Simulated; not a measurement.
A run of the program:

File input.yaml:

```yaml
crystal:
  lattice:
    - [2.415, -5.665, 0.0]
    - [2.415, 5.665, 0.0]
    - [0.0, 0.0, 4.04]
  atoms:
    - { symbol: Sr, position: [0.36, 0.64, 0.25] }
    - { symbol: Sr, position: [0.64, 0.36, 0.75] }
    - { symbol: Si, position: [0.066, 0.934, 0.25] }
    - { symbol: Si, position: [0.934, 0.066, 0.75] }
hamiltonian:
  xc: pbe
  pseudopotentials: { kind: paw }
kpoints:
  mp_grid: { grid: [6, 6, 7] }
scf:
  occupations: { method: fermi_dirac, width: 0.05 }
output:
  forces: true
  stress: true
  eigenvalues: true
```

Potentials or basis: built-in PAW.

The run is started by

```sh
$ dft run input.yaml --threads 2 --pin off --max-ram 5120MiB --backend cpu --events-out ev --progress --plain --runs-dir out
```

Hardware: 2 threads of Arm Neoverse V2, with other jobs on the host.

Problem. Estimate the wall time of this run.

Solution. It took 2.9 s on 2 threads of Arm Neoverse V2, on a shared host, peak memory 0.4 GiB. Counts: scf iterations 6, plane waves 2167, k points 52, bands 18.
